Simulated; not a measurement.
The system is Cr.

```xyz
2
Lattice="2.7140 0.0000 0.0000 -1.3570 2.3504 0.0000 0.0000 0.0000 4.4100" Properties=species:S:1:pos:R:3 pbc="T T T"
Cr    1.3570    0.7835    3.3075
Cr    0.0000    1.5669    1.1025
```

This isn't the form of Cr at room conditions, which is bcc.

Below is the output of the program for this cell. Logs are shortened: lines on timing, memory, paths and dates and some standing lists are left out, and cuts for length are marked.

```text
Warning: RAYON_NUM_THREADS=2 ignored (pool sized by the plan → 2); use --threads N
hamiltonian.pseudopotentials.datasets: crystal makes datasets for this crystal and solves the spheres of its atoms anew in each pass: cutoff 260.0 eV, the density's 1040.0 eV; for an error of 0.50 meV an atom under PBE, 1.0 meV for the cell; an energy difference from a run of another recipe may be off by several times the error for the cell, under r2SCAN by more, where some 0.1 meV an atom stays at smaller errors; Cr in spheres of 1.349 Å, 14 of its electrons in bands
Engine: dft, aarch64-unknown-linux-gnu
Pseudopotentials: kind: all_electron
Pseudopotential: Cr, paw, valence charge 14, recommended cutoff 260 eV (normal), crystal/all_electron/pbesol/scalar/gaussian/Cr, Koelling and Harmon's equation, gaussian nucleus
Functional definition: PBEsol
  exchange = pbesol_x
  correlation = pbesol_c
a search for the magnetic state begins, with frozen cores and fixed partial waves. It gives no result and prints no iterations
the search for the magnetic state of this step took 15 SCF iterations with frozen cores. It stayed in its first state, in which the spheres begin
Crystal: 2 atoms, lattice volume = 28.131 Å³
Basis set: ecut = 260 eV, 263 PW (Γ), exchange–correlation on 30×30×48 points (8 copies of the dense FFT grid, shifted against one another)
Bands: 21, of which v1, the nominal top of the filled ones, is band 14 counted from 1 (13 counted from 0)
Symmetry: 24 space group operations
Space group: P63/mmc (ITA 194), of the structure as read, at distance tolerance 3.0e-5 Å
Magnetic group: BNS 194.263 (UNI 1493), of the structure as read, at distance tolerance 3.0e-5 Å
k-points: 64 of 726
Non-local potential: Cr, projectors of the file, l = 0: 2, l = 1: 2, l = 2: 2
PAW form: soft (Blöchl's): semilocal exchange-correlation on the pseudo side does not see the compensation charge
PAW one-centre angular grid: Cr, 590 points (default); XC on its mesh's 1937 points in the sphere
Initial density: read from a saved state, or passed on in memory by an earlier SCF of this step, an earlier step, the calling program or the single point that the run made first
Starting moments: Σ|m| = 6 μB on 2 of 2 sites; this step starts from the density that it was given
Initial wavefunctions: pseudopotential atomic-orbital guess
[... 17 lines left out ...]
SCF converged after 8 iterations
Magnetization: 1.6488 μB (14.8244 up, 13.1756 down)
Absolute magnetization: 1.6495 μB (∫|ρ↑−ρ↓|)
Spin contamination: -0.2452 ħ² per cell (⟨S²⟩ above its minimum at these occupations)
Per-site moments (μB) at R_I (Å): [(0.7556749903644738, 1.1158327308725133), (0.7556749903644738, 1.1158327308725133)]
Free energy (F): -57132.949291 eV
Harris-Foulkes:  -57132.949291 eV  (|F-HF|=1.75e-8)
Internal energy: -57132.914677 eV  (E = F + TS)
E sigma→0 (E₀):  -57132.931984 eV
Entropy (-TS):   -0.034614 eV (-17.307 meV/atom)
Past the cutoff: the bands carry plane waves up to 1.75 times it, of which those up to 1.5 times it add -0.001136 eV an atom, each by itself; the spheres take 0.000225 eV an atom off the energy for waves past 1.75 times it
By the cutoff:   a pressure is off by up to 0.007 GPa (1.2 times the spheres' own share and the shells' term, over an atom's volume, and 0.004 GPa: a bound that held against runs at twice the plane waves)
Past the cutoffs: a stress includes 0.0004 GPa for waves and charges beyond them, in addition to the slope of what the spheres take
In the spheres:  the bands' charges fall short by 1.8e-7 e at most (sound up to 1e-3)
Fermi energy:    15.537286 eV
--- Per-component energies (eV) ---
  E_band       = -382.329948
  E_kinetic    = 199.221859
  E_local      = -1603.506221  (includes V_loc(G=0)·N_el)
  E_nonlocal   = -478.161710
  E_hartree    = 868.046244
  E_xc         = -76.940262
  E_vxc        = -100.447764  (∫ρ·V_xc dr)
  E_paw        = -58400.536202  (= ΣΔE_a)
  E_vpaw       = -5871.313774  (= ΣTr[D̂ρ^β])
  E_ewald      = -3376.821965
  E_smearing   = -0.034614  (= −TS)
  E_closure    = 5735.783580  (closes the sum)
  Σ components = -57132.949291   (vs F -57132.949291, Δ=0.00e0)
  The terms above E_closure are by the made datasets' own strengths, without shells solved beside the bands.
--- Forces (eV/Å), atoms counted from 1 ---
  atom   1  Cr     0.00000000     0.00000000     0.00000000
  atom   2  Cr    -0.00000000     0.00000000     0.00000000
  max |Σ_I F_I| component: 4.63e-18 eV/Å
--- Stress (GPa, compression-positive) ---
      -33.719268       0.000000       0.000000
        0.000000     -33.719268       0.000000
        0.000000       0.000000     -28.994774
  P = ⅓ Tr σ = -32.1444 GPa (-321.444 kbar)
--- Band table (eV; the first three rows and the last of 128) ---
  k-point 0 ↑: bands = ["-56.1143", "-56.0243", "-27.7037", "-27.3486", "-27.3486", "-27.2811", "-27.2811", "-27.2082", "8.3524", "11.9552", "14.8993", "14.8993", "14.9421", "15.2707", "15.2707", "15.7235", "15.7235", "15.9075", "16.9728"]
  k-point 1 ↑: bands = ["-56.1084", "-56.0304", "-27.6712", "-27.3441", "-27.3441", "-27.2856", "-27.2856", "-27.2422", "8.5967", "11.8431", "14.8351", "14.8351", "14.8515", "15.1866", "15.1866", "15.3377", "15.9025", "15.9025", "16.9577"]
  k-point 2 ↑: bands = ["-56.0920", "-56.0469", "-27.5821", "-27.3344", "-27.3318", "-27.3318", "-27.2980", "-27.2980", "9.2939", "11.3148", "14.5831", "14.6290", "14.7805", "14.7805", "15.0027", "15.0027", "16.2681", "16.2681", "16.8617"]
  k-point 63 ↓: bands = ["-55.2368", "-55.2368", "-26.9057", "-26.9057", "-26.7786", "-26.7786", "-26.5843", "-26.5843", "13.6318", "13.6318", "14.2968", "14.2968", "14.8166", "14.8166", "16.4309", "16.4309", "17.7736", "17.7736", "21.7540"]
```

Q: Write the input and the command behind it.

A: Band structure with PBEsol, collinear spin, ferromagnetic start. The files as run (others can give the same):

input.yaml
```yaml
crystal:
  lattice:
    - [2.714, 0.0, 0.0]
    - [-1.357, 2.3503929459, 0.0]
    - [0.0, 0.0, 4.41]
  atoms:
    - { symbol: Cr, position: [0.6666666667, 0.3333333333, 0.75], spin: 3.0 }
    - { symbol: Cr, position: [0.3333333333, 0.6666666667, 0.25], spin: 3.0 }
kpoints:
  mp_grid: { grid: [11, 11, 6] }
  band_path:
    path:
      - [0.0, 0.0, 0.0]
      - [0.5, 0.0, 0.0]
      - [0.3333333333, 0.3333333333, 0.0]
      - [0.0, 0.0, 0.0]
      - [0.0, 0.0, 0.5]
      - [0.5, 0.0, 0.5]
      - [0.3333333333, 0.3333333333, 0.5]
      - [0.0, 0.0, 0.5]
    npoints: 6
scf:
  occupations: { method: fermi_dirac, width: 0.05 }
hamiltonian:
  xc: pbesol
  pseudopotentials: { kind: all_electron, datasets: crystal }
magnetization:
  spin_polarized: true
output:
  forces: true
  stress: true
  eigenvalues: true
  elf: true
  volumetric_format: npy
```

Potentials or basis: all-electron PAW datasets made for the crystal.
The run is started by
```bash
$ dft run input.yaml --threads 2 --pin off --max-ram 6144MiB --backend cpu --events-out ev --progress --plain --runs-dir out
```

Caveat: the pressure on the cell as given is tens of GPa.

The PBEsol band structure behind this (2 atoms in its input) took 19 s (wall time) on 2 threads of Arm Neoverse V2, with a peak memory of 0.58 GiB. The host was shared with other jobs. The program was a development build.
